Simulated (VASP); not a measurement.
A run of VASP 6.6.1 is set up as follows.

POSCAR

```
GeS2
1.0
    3.4873495500      0.0000000000      0.0000000000
    0.0000000000      3.4873495500      0.0000000000
    0.0000000000      0.0000000000     11.3804262100
Ge S
2 4
Direct
    0.5000000000      0.5000000000      0.0000000000
    0.0000000000      0.0000000000      0.5000000000
    0.5000000000      0.0000000000      0.1234563400
    0.5000000000      0.0000000000      0.6234563400
    0.0000000000      0.5000000000      0.3765436600
    0.0000000000      0.5000000000      0.8765436600
```

INCAR.step1

```
SYSTEM = GeS2
ALGO     = Normal         ! electronic algorithm
EDIFF    = 1E-5           ! SCF threshold, eV
ENCUT    = 550            ! plane-wave cutoff, eV
GGA      = PE             ! functional
ISIF     = 2              ! what is computed and relaxed
ISMEAR   = -5             ! smearing method
LASPH    = .TRUE.         ! aspherical terms in the spheres
LCHARG   = .FALSE.        ! write CHGCAR
LREAL    = .FALSE.        ! projectors in reciprocal space
LWAVE    = .TRUE.         ! write WAVECAR
NBANDS   = 35             ! bands
NELM     = 60             ! most SCF steps
PREC     = Accurate       ! precision mode
SIGMA    = 0.05           ! smearing width, eV
```

The input INCAR.step2:

```
SYSTEM = GeS2
ALGO     = Normal         ! electronic algorithm
EDIFF    = 1E-7           ! SCF threshold, eV
ENCUT    = 550            ! plane-wave cutoff, eV
ISIF     = 2              ! what is computed and relaxed
ISMEAR   = -5             ! smearing method
ISTART   = 1            
LASPH    = .TRUE.         ! aspherical terms in the spheres
LCHARG   = .FALSE.        ! write CHGCAR
LREAL    = .FALSE.        ! projectors in reciprocal space
LWAVE    = .FALSE.        ! write WAVECAR
METAGGA  = LMBJ           ! meta-GGA
NBANDS   = 35             ! bands
NELM     = 60             ! most SCF steps
PREC     = Accurate       ! precision mode
SIGMA    = 0.05           ! smearing width, eV
```

The input KPOINTS:

```
k-points
0
G
  8 8 3
  0 0 0
```

Potentials or basis: VASP PAW PBE potentials, release 64 (Ge_d_GW, S_GW).

Command:

```bash
$ cat potpaw_PBE.64/Ge_d_GW/POTCAR potpaw_PBE.64/S_GW/POTCAR > POTCAR
$ cp INCAR.step1 INCAR
$ mpirun -np 1 vasp_std > vasp.out
$ cp INCAR.step2 INCAR
$ mpirun -np 1 vasp_std > vasp.out
```

**Question.** What does it give for the band gap on the k mesh?

**Answer.** 2.18 eV, indirect (least direct gap 2.39 eV).

Caveat: an odd mesh through Γ misses points on the zone boundary, where band edges often lie.

Time and hardware: the LMBJ single point behind this (6 atoms in its input) needed 12 min (wall time) on one MPI rank of Intel Xeon Platinum 8259CL (Skylake/Cascade Lake). The host was shared with other jobs.
